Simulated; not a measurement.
# LaNi2Ge2 (I4/mmm): from the first guess to the electronic structure

What volume does LaNi2Ge2 (I4/mmm) take, and is it a metal or an insulator at this level? The pressure is brought towards zero step by step, and the electronic structure follows.

Method: DFT PBE, scalar-relativistic, plane waves, PAW.

**Measured values to compare with.**

“Structural, Thermal, Magnetic and Electronic Transport Properties of the LaNi2(Ge1-xPx)2 System”, 2011, arxiv:1112.1864 reports, for a powder of LaNi2Ge2 at 300 K: lattice constant a 4.18586 ± 0.00004 Å; lattice constant c 9.9042 ± 0.0001 Å.

How close the calculation comes is told below.

## (1) The system as given

Symmetry: I4/mmm, No. 139, tetragonal system. The conventional cell has a = 4.184 Å, b = 4.184 Å, c = 9.882 Å, α = 90.00°, β = 90.00°, γ = 90.00°. Around La (site symmetry 4/mmm) lie 8 Ni at 3.24 Å and 10 Ge at 3.25 to 3.59 Å. Ni (site symmetry -4m2) has 4 Ge at 2.37 Å as nearest neighbours. Ge (site symmetry 4mm) has 4 Ni at 2.37 Å and 1 Ge at 2.70 Å as nearest neighbours.

Coordinates:

```xyz
5
Lattice="-2.0922 2.0922 4.9408 2.0922 -2.0922 4.9408 2.0922 2.0922 -4.9408" Properties=species:S:1:pos:R:3 pbc="T T T"
La    0.0000    0.0000    0.0000
Ni    2.0922    0.0000    2.4704
Ni    0.0000    2.0922    2.4704
Ge    0.0000    0.0000    6.2907
Ge    0.0000    0.0000    3.5909
```

## (2) Full relaxation

Input file input.yaml:

```yaml
crystal:
  lattice:
    - [-2.0921672571, 2.0921672571, 4.9407751216]
    - [2.0921672571, -2.0921672571, 4.9407751216]
    - [2.0921672571, 2.0921672571, -4.9407751216]
  atoms:
    - { symbol: La, position: [0.0, 0.0, 0.0] }
    - { symbol: Ni, position: [0.25, 0.75, 0.5] }
    - { symbol: Ni, position: [0.75, 0.25, 0.5] }
    - { symbol: Ge, position: [0.63660588, 0.63660588, 0.0] }
    - { symbol: Ge, position: [0.36339412, 0.36339412, 0.0] }
basis:
  ecutwfc: 420
  ecutrho_ratio: 4
kpoints:
  mp_grid: { grid: [14, 14, 14] }
hamiltonian:
  xc: pbe
scf:
  occupations: { method: gaussian, width: 0.05 }
output:
  forces: true
  stress: true
  eigenvalues: true
relax:
  f_tol: 0.01
  max_steps: 60
  cell: { stress_tol: 0.04 }
```

Run with:

```console
$ dft run input.yaml --threads 2 --pin off --max-ram 5120MiB --backend cpu --events-out ev --progress --plain --runs-dir out
```

Standard output, cut to the lines that bear on the results:

```text
Warning: RAYON_NUM_THREADS=2 ignored (pool sized by the plan → 2); use --threads N
[...]
Pseudopotentials: kind: paw
Pseudopotential: La, paw, valence charge 11, recommended cutoff 420 eV (normal), La.paw
Pseudopotential: Ni, paw, valence charge 18, recommended cutoff 420 eV (normal), Ni.paw
Pseudopotential: Ge, paw, valence charge 14, recommended cutoff 420 eV (normal), Ge.paw
Functional definition: PBE
[...]
Crystal: 5 atoms, lattice volume = 86.506 Å³
Basis set: ecut = 420 eV, 1661 PW (Γ), exchange–correlation on 80×80×80 points (8 copies of the dense FFT grid, shifted against one another)
Bands: 45, of which v1, the nominal top of the filled ones, is band 38 counted from 1 (37 counted from 0)
Symmetry: 16 space group operations
Space group: I4/mmm (ITA 139), of the structure as read, at distance tolerance 4.4e-5 Å
k-points: 244 of 2744
[...]
SCF iter   1: F=—  HF=-26522.925122 eV  |F-HF|=—  |Δ(HF+E_count)|=         —  Δρ=4.38e-3  dr2=1.63e-2  ethr=1.77e-3  ⟨swp⟩=5.8  Hψ=37726  notcnv=0  defer=9
[...]
relax step   1: F+E_penalty+E_count = -26522.92328427 eV  Δ(F+E_penalty+E_count) = +0.000e0 eV  max|allowed force component| = 2.432e-1 eV/Å  Δτ_max = 0.0000 Å  P = +2.584 GPa  Ω = 86.506 Å³  (8 SCF iters, dr2 threshold 1.00e-7 eV, accepted)
[...]
SCF converged after 8 iterations
Free energy (F): -26522.940585 eV
[...]
E sigma→0 (E₀):  -26522.938116 eV
Entropy (-TS):   -0.004938 eV (-0.988 meV/atom)
Fermi energy:    13.677129 eV
[...]
--- Forces (eV/Å), atoms counted from 1 ---
  atom   1  La     0.00000000     0.00000000     0.00000000
  atom   2  Ni    -0.00000000    -0.00000000    -0.00000000
  atom   3  Ni     0.00000000    -0.00000000     0.00000000
  atom   4  Ge    -0.00000000    -0.00000000     0.00316949
  atom   5  Ge     0.00000000     0.00000000    -0.00316949
[...]
--- Stress (GPa, compression-positive) ---
        0.013234      -0.000000       0.000000
       -0.000000       0.013234       0.000000
        0.000000       0.000000      -0.024678
  P = ⅓ Tr σ = 0.0006 GPa (0.006 kbar)
--- Band table (eV; the first three rows and the last of 244) ---
[...]
--- Relaxed structure (4 steps of the walk, 4 accepted, 1 SCFs on fresh bases) ---
  F+E_penalty+E_count = -26522.94058456 eV   max|allowed force component| = 3.169e-3 eV/Å   (the final SCF, on the basis selected at the relaxed cell)
  cell:  # Å, volume = 88.2103 Å³
    - [-2.1060116854055346, 2.1060116854055346, 4.972075390446868]
    - [2.1060116854055346, -2.1060116854055346, 4.972075390446868]
    - [2.1060116854055346, 2.1060116854055346, -4.972075390446868]
  atoms:
    - { symbol: La, position: [1.0971984615790433e-21, 1.0971984615790497e-21, 7.047907420725868e-36] }
    - { symbol: Ni, position: [0.25000000000000006, 0.75, 0.5] }
    - { symbol: Ni, position: [0.75, 0.25000000000000006, 0.5] }
    - { symbol: Ge, position: [0.6349735128149679, 0.6349735128149679, -3.923987720772624e-35] }
    - { symbol: Ge, position: [0.36502648718503233, 0.36502648718503233, -1.794995850452642e-35] }
```

Wall time 3 min (2 threads of Arm Neoverse V1, shared host); peak memory 0.93 GiB.

Step by step:

```
step  energy from step 1 (meV/atom)  largest force component (eV/Å)  pressure (GPa)  volume (Å³/atom)
   1                            0.0                           0.243            2.58            17.301
   2                           -2.9                           0.146            0.19            17.660
   3                           -3.3                           0.066            0.03            17.660
   4                           -3.4                           0.003            0.00            17.642
   5                           -3.5                           0.003            0.00            17.642
```

Step 1 is the start. Step 5 repeats the geometry before it on a plane-wave basis chosen anew for the final cell, which shifts the energy by -0.1 meV/atom.

Read off: volume 17.642 Å³/atom, pressure 0.00 GPa, metallic.

## (3) The cell, before and after

The cell before and after:

| cell as typed | before | after | change |
| --- | --- | --- | --- |
| a (Å) | 5.759 | 5.796 | +0.6 % |
| b (Å) | 5.759 | 5.796 | +0.6 % |
| c (Å) | 5.759 | 5.796 | +0.6 % |
| γ (°) | 61.83 | 61.84 | +0.01° |
| volume (Å³/atom) | 17.301 | 17.642 | +2.0 % |
| shortest distance (Å) | 2.373 | 2.397 | +1.0 % |
| space group | I4/mmm | I4/mmm | same |

## (4) A single point with the electronic structure

Input file input.yaml:

```yaml
crystal:
  lattice:
    - [-2.1060116854, 2.1060116854, 4.9720753904]
    - [2.1060116854, -2.1060116854, 4.9720753904]
    - [2.1060116854, 2.1060116854, -4.9720753904]
  atoms:
    - { symbol: La, position: [0.0, 0.0, 0.0] }
    - { symbol: Ni, position: [0.25, 0.75, 0.5] }
    - { symbol: Ni, position: [0.75, 0.25, 0.5] }
    - { symbol: Ge, position: [0.6349735128, 0.6349735128, 0.0] }
    - { symbol: Ge, position: [0.3650264872, 0.3650264872, 0.0] }
basis:
  ecutwfc: 420
  ecutrho_ratio: 4
kpoints:
  mp_grid: { grid: [14, 14, 14] }
  band_path:
    path:
      - [[0.0, 0.0, 0.0], [0.0, 0.0, 0.5], [0.25, 0.25, 0.25], [0.0, 0.5, 0.0], [0.0, 0.0, 0.0], [0.5, 0.5, -0.5], [0.29485245, 0.70514755, -0.29485245]]
      - [[-0.29485245, 0.29485245, 0.29485245], [0.0, 0.0, 0.0]]
      - [[0.0, 0.0, 0.5], [-0.0897049, 0.0897049, 0.5]]
      - [[0.5, 0.5, -0.0897049], [0.5, 0.5, -0.5]]
    npoints: 14
hamiltonian:
  xc: pbe
scf:
  occupations: { method: gaussian, width: 0.05 }
  n_extra_bands: 22
output:
  forces: true
  stress: true
  eigenvalues: true
  populations: true
  hubbard: { sites: [{ species: La, l: f }] }
  dos: { projected: true, de: 0.02, nscf_kmesh: { grid: [21, 21, 21] } }
  bader: true
```

Run with:

```console
$ dft run input.yaml --threads 2 --pin off --max-ram 5120MiB --backend cpu --events-out ev --progress --plain --runs-dir out
```

Standard output:

```text
Warning: RAYON_NUM_THREADS=2 ignored (pool sized by the plan → 2); use --threads N
La: projections on atomic orbitals take those of the free atom [Kr 4d10] 4f0 5s2 5p6 5d1 6s2, of charge +0.00 (hamiltonian.pseudopotentials.projection_atoms); the dataset's partial waves leave at most 1.9e-5 of an orbital's norm unspanned inside its sphere
scf.n_extra_bands = 22 over 38 filled bands (N_el = 75.0): the run solves 60 bands
Engine: dft, aarch64-unknown-linux-gnu
[... 5 set-up lines as earlier in the session ...]
  parameter kappa = 0.804
  parameter beta = 0.06672455060314922
  exchange = pbe_x(kappa = kappa, mu = beta*pi^2/3)
  correlation = pbe_c(beta = beta)
Crystal: 5 atoms, lattice volume = 88.210 Å³
Basis set: ecut = 420 eV, 1693 PW (Γ), exchange–correlation on 80×80×80 points (8 copies of the dense FFT grid, shifted against one another)
Bands: 60, of which v1, the nominal top of the filled ones, is band 38 counted from 1 (37 counted from 0)
[... 1 set-up line as earlier in the session ...]
Space group: I4/mmm (ITA 139), of the structure as read, at distance tolerance 4.5e-5 Å
k-points: 244 of 2744
Non-local potential: La, projectors of the file, l = 0: 3, l = 1: 2, l = 2: 2, l = 3: 3
Non-local potential: Ni, projectors of the file, l = 0: 3, l = 1: 2, l = 2: 3, l = 3: 1
Non-local potential: Ge, projectors of the file, l = 0: 2, l = 1: 2, l = 2: 3, l = 3: 1
PAW form: soft (Blöchl's): semilocal exchange-correlation on the pseudo side does not see the compensation charge
PAW one-centre angular grid: La, 590 points (default); XC on 64 Gauss nodes
PAW one-centre angular grid: Ni, 590 points (default); XC on 64 Gauss nodes
PAW one-centre angular grid: Ge, 590 points (default); XC on 64 Gauss nodes
Initial density: superposition of atomic densities (neutral atoms: chi_scale 0, normalization atom), corrected by the library's trained network
Initial wavefunctions: pseudopotential atomic-orbital guess
Functional: x = pbe(κ = 0.804, μ = 0.2195149727645171), c = pbe(β = 0.06672455060314922)
SCF iter   1: F=—  HF=-26522.941943 eV  |F-HF|=—  |Δ(HF+E_count)|=         —  Δρ=4.45e-3  dr2=1.68e-2  ethr=1.77e-3  ⟨swp⟩=5.1  Hψ=50506  notcnv=0  defer=1277
preconditioner: auto → Kerker (q_TF=auto, 2.656 Å⁻¹)  [metal: Δε(μ)=0.002 eV  Ē_g=16.973 eV  σ=0.050 eV  W_gap=0.03  n_scr=32 (ndim 8)  ℏωp=29.8 eV  f_vac=0.000  D(μ)=3.84/eV (n_scr^D=32)]
SCF iter   2: F=—  HF=-26522.940840 eV  |F-HF|=—  |Δ(HF+E_count)|=   1.10e-3  Δρ=1.51e-3  dr2=2.99e-3  ethr=2.24e-5  ⟨swp⟩=2.1  Hψ=24154  notcnv=0  defer=2236
SCF iter   3: F=—  HF=-26522.940607 eV  |F-HF|=—  |Δ(HF+E_count)|=   2.33e-4  Δρ=5.16e-4  dr2=4.26e-4  ethr=3.99e-6  ⟨swp⟩=1.8  Hψ=12429  notcnv=0  defer=2236
SCF iter   4: F=—  HF=-26522.940586 eV  |F-HF|=—  |Δ(HF+E_count)|=   2.05e-5  Δρ=1.91e-4  dr2=2.87e-5  ethr=5.68e-7  ⟨swp⟩=2.0  Hψ=15925  notcnv=0  defer=2236
SCF iter   5: F=—  HF=-26522.940585 eV  |F-HF|=—  |Δ(HF+E_count)|=   1.65e-6  Δρ=4.86e-5  dr2=2.63e-6  ethr=3.83e-8  ⟨swp⟩=1.7  Hψ=12434  notcnv=0  defer=2236
SCF iter   6: F=—  HF=-26522.940585 eV  |F-HF|=—  |Δ(HF+E_count)|=   1.95e-7  Δρ=1.62e-5  dr2=3.53e-7  ethr=3.51e-9  ⟨swp⟩=2.2  Hψ=19064  notcnv=0  defer=2236
SCF iter   7: F=—  HF=-26522.940585 eV  |F-HF|=—  |Δ(HF+E_count)|=   7.95e-9  Δρ=9.31e-6  dr2=1.23e-7  ethr=1.33e-10  ⟨swp⟩=10.2  Hψ=73746  notcnv=0
SCF iter   8: F=-26522.940585 eV  HF=-26522.940585 eV  |F-HF|=1.52e-8  |Δ(HF+E_count)|=   6.37e-8  Δρ=3.01e-6  dr2=2.23e-8  ethr=1.33e-10  ⟨swp⟩=4.4  Hψ=37204  notcnv=0
SCF 1 converged in 8 iterations: F = -26522.940585 eV  dr2 = 2.23e-8
NSCF: frozen V_eff on 130 k-points
NSCF: frozen V_eff on 726 k-points
SCF converged after 8 iterations
Free energy (F): -26522.940585 eV
Harris-Foulkes:  -26522.940585 eV  (|F-HF|=1.52e-8)
Internal energy: -26522.935647 eV  (E = F + TS)
E sigma→0 (E₀):  -26522.938116 eV
Entropy (-TS):   -0.004938 eV (-0.988 meV/atom)
Fermi energy:    13.677125 eV
--- Per-component energies (eV) ---
  E_band       = -877.919563
  E_kinetic    = 984.937616
  E_local      = -14184.953383  (includes V_loc(G=0)·N_el)
  E_nonlocal   = 2210.281347
  E_hartree    = 6181.775411
  E_xc         = -461.569868
  E_vxc        = -497.585810  (∫ρ·V_xc dr)
  E_paw        = -12723.207464  (= ΣΔE_a)
  E_vpaw       = -1754.161495  (= ΣTr[D̂ρ^β])
  E_aug_tail   = 0.001601  (compensation charges beyond the density's cutoff)
  E_ewald      = -8530.200908
  E_smearing   = -0.004938  (= −TS)
  E_closure    = 0.000000  (closes the sum)
  Σ components = -26522.940585   (vs F -26522.940585, Δ=0.00e0)
--- Forces (eV/Å), atoms counted from 1 ---
  atom   1  La    -0.00000000     0.00000000    -0.00000000
  atom   2  Ni    -0.00000000     0.00000000     0.00000000
  atom   3  Ni    -0.00000000    -0.00000000     0.00000000
  atom   4  Ge     0.00000000     0.00000000     0.00312702
  atom   5  Ge     0.00000000     0.00000000    -0.00312702
  max |Σ_I F_I| component: 2.08e-17 eV/Å
--- Stress (GPa, compression-positive) ---
        0.012982       0.000000      -0.000000
        0.000000       0.012982       0.000000
       -0.000000       0.000000      -0.024505
  P = ⅓ Tr σ = 0.0005 GPa (0.005 kbar)
--- Band table (eV; the first three rows and the last of 244) ---
  k-point 0: bands = ["-89.2835", "-89.2818", "-49.7078", "-49.7053", "-49.6935", "-49.6935", "-49.6799", "-49.6799", "-18.5456", "-10.4330", "-10.3866", "-10.3866", "-10.3494", "-10.3494", "-10.3275", "-10.3259", "-10.3237", "-10.3148", "-10.3011", "-2.3565", "-2.2068", "-2.2068", "2.9207", "6.4674", "8.7101", "10.9304", "10.9304", "11.2541", "11.5302", "11.5302", "11.8378", "12.1575", "12.4374", "12.4374", "12.4831", "12.5102", "12.9497", "13.3281", "15.0506", "15.0506", "15.5113", "16.1341", "16.2434", "16.2561", "16.2561", "16.9745", "17.0366", "17.0366", "17.7809", "18.0334", "18.0753", "19.0796", "19.6376", "19.6376", "22.7828", "23.4274", "23.4274", "24.2852", "24.6916", "24.6916"]
  k-point 1: bands = ["-89.2835", "-89.2819", "-49.7077", "-49.7054", "-49.6936", "-49.6928", "-49.6807", "-49.6799", "-18.5437", "-10.4331", "-10.3870", "-10.3867", "-10.3496", "-10.3491", "-10.3273", "-10.3256", "-10.3234", "-10.3148", "-10.3013", "-2.3525", "-2.2348", "-2.2209", "3.0217", "6.4285", "8.7892", "10.7756", "10.9510", "11.2715", "11.3058", "11.4544", "12.0180", "12.1490", "12.3668", "12.4477", "12.4513", "12.5023", "13.0479", "13.3135", "14.6847", "15.1814", "15.6632", "16.1351", "16.2430", "16.2475", "16.2479", "16.5179", "17.0970", "17.4617", "17.6744", "17.9945", "18.6561", "19.2034", "19.6533", "19.9573", "22.4174", "22.4766", "23.2748", "24.2280", "24.6876", "24.7503"]
  k-point 2: bands = ["-89.2834", "-89.2820", "-49.7075", "-49.7055", "-49.6938", "-49.6908", "-49.6828", "-49.6797", "-18.5383", "-10.4333", "-10.3881", "-10.3871", "-10.3502", "-10.3485", "-10.3268", "-10.3245", "-10.3227", "-10.3146", "-10.3020", "-2.3414", "-2.3045", "-2.2604", "3.2955", "6.3355", "8.9669", "10.4538", "10.6850", "11.0131", "11.3891", "11.3996", "12.1431", "12.2218", "12.2812", "12.3530", "12.4618", "12.5744", "13.1500", "13.3038", "14.1100", "15.4784", "15.9307", "16.1351", "16.2203", "16.2229", "16.2307", "16.3426", "17.1694", "17.3055", "17.6593", "18.6509", "18.7513", "19.7327", "20.0039", "20.3582", "21.1240", "22.2320", "22.8410", "24.3255", "24.6894", "25.1143"]
  k-point 243: bands = ["-89.2835", "-89.2818", "-49.7078", "-49.7053", "-49.6935", "-49.6935", "-49.6800", "-49.6800", "-18.5439", "-10.4368", "-10.3934", "-10.3934", "-10.3422", "-10.3422", "-10.3317", "-10.3218", "-10.3183", "-10.3091", "-10.3067", "-2.4911", "-2.2109", "-2.2109", "4.3130", "4.4373", "9.8427", "10.7723", "10.7723", "11.2760", "11.3982", "11.3982", "11.4540", "11.4745", "12.4827", "12.9439", "12.9439", "12.9496", "14.0699", "14.7666", "15.5815", "15.7471", "15.9493", "15.9493", "16.1674", "16.4396", "16.4750", "16.4750", "16.4781", "16.4781", "16.8629", "17.1151", "18.1871", "18.5145", "18.5145", "19.8169", "20.2388", "20.6510", "20.6510", "22.2663", "25.1782", "28.4584"]
--- Löwdin populations: 5 sites ---
  site symbol       q [e]
     0     La     10.8509
     1     Ni     17.4599
     2     Ni     17.4599
     3     Ge     14.4333
     4     Ge     14.4333
  spilling = 0.004836 (of n_electrons = 75.000000)
--- Bader charges: 5 sites ---
  site symbol  charge [e]  shift [e]
     0     La      1.4626     0.0000
     1     Ni     -0.3226     0.0033
     2     Ni     -0.3226     0.0033
     3     Ge     -0.4087     0.0033
     4     Ge     -0.4087     0.0033
  estimated error of the sums over rays = 1.1e-3 e
--- Occupation matrices: 1 shell (Löwdin-built; ε = 2.00e-2, provisional) ---
  La0 f_4F: site group D4h (4/mmm)
  La0 f_4F -      Tr n = 0.0995  λ = 0.011 0.011 0.015 0.015 0.015 0.016 0.017  [7× z3 0.14 Eu(0.57)]
  Tr n, λ and their labels are of the run-group-symmetrised matrices; stabiliser: 32 of 32 elements of G0×{1,Θ} (closed), max defect 5.0e-17 at τ = 4.2e-3
```

It took 2.7 min on 2 threads of Arm Neoverse V1, shared host; peak memory 2.1 GiB.

Result: volume 17.642 Å³/atom, pressure 0.00 GPa, a metal on this mesh.

Levels next to the Fermi level at the named points, in eV from the Fermi level:

```
point             filled           empty
    Γ  -1.17 -0.73 -0.35  1.37 1.37 1.83
    X  -0.49 -0.48 -0.47  1.90 2.26 2.36
    P  -0.83 -0.47 -0.47  1.54 2.31 2.31
    N  -1.41 -1.09 -0.05  1.11 1.27 1.49
    M  -0.73 -0.73 -0.73  0.39 1.09 1.90
    S   -1.58 -0.03 0.00  0.12 1.69 1.94
   S0   -1.58 -0.03 0.00  0.12 1.69 1.94
    R  -0.58 -0.46 -0.38  1.92 2.25 2.35
    G  -0.58 -0.46 -0.38  1.92 2.25 2.35
```

Bands that cross the Fermi level on the path (counted from 0), with the number of crossings: 36: 3, 37: 7, 38: 3.

Counts of states by energy window, in eV from the Fermi level:

```
from  to  total  Ni 3d  La 4f  Ge 4p  La 5d
  -7  -6   0.00   0.00   0.00   0.00   0.00
  -6  -5   0.00   0.00   0.00   0.00   0.00
  -5  -4   2.05   0.33   0.01   1.02   0.20
  -4  -3   2.34   0.81   0.02   1.01   0.17
  -3  -2   7.78   4.91   0.05   1.99   0.50
  -2  -1  10.09   8.83   0.05   0.53   0.35
  -1   0   4.52   2.66   0.06   0.82   0.66
   0   1   2.42   0.89   0.14   0.57   0.62
   1   2   2.31   0.35   0.72   0.45   0.55
   2   3  13.57   0.30  11.59   0.31   0.89
   3   4   3.45   0.24   0.88   0.54   1.25
   4   5   3.99   0.14   0.28   0.79   1.91
   5   6   3.56   0.11   0.10   1.02   1.28
```

Below -7 eV the file holds 3.8 more states, down to its end at -10 eV.

The projection uses the shells of the potentials' files: it has no valence p orbitals on La, Ni, so such weight is missing from the shares.

## (5) Results

| quantity | value |
| --- | --- |
| space group | I4/mmm (No. 139) |
| conventional cell | a = 4.212 Å, b = 4.212 Å, c = 9.944 Å, α = 90.00°, β = 90.00°, γ = 90.00° |
| volume | 17.642 Å³/atom |
| pressure | 0.00 GPa |
| gap | none (metal) |
| states at the Fermi level | about 4 per eV per cell |
| Bader charges | La +1.46; Ni -0.32; Ge -0.41 e |

**Reading.** From the first run shown, the volume went from 17.30 to 17.64 Å³/atom (+2.0 %) in one relaxation, where the pressure is zero within 0.01 GPa. Bands cross the Fermi level, so it is a metal at this level; the largest share of the states at the Fermi level is Ni 3d (49 % of the projected weight, then Ge 4p with 23 %). The Bader partition leaves La most positive, at +1.46 e. A measured lattice constant a of LaNi2Ge2 is 4.18586 Å (300 K; powder; “Structural, Thermal, Magnetic and Electronic Transport Properties of the LaNi2(Ge1-xPx)2 System”, 2011, arxiv:1112.1864); the calculated 4.212 Å misses it by +0.6 %. The calculation is for 0 K without zero-point motion. Measured lattice constant c of LaNi2Ge2: 9.9042 Å (300 K; powder; “Structural, Thermal, Magnetic and Electronic Transport Properties of the LaNi2(Ge1-xPx)2 System”, 2011, arxiv:1112.1864). This calculation gives 9.944 Å (+0.4 %). Spin polarisation wasn't allowed in this run.
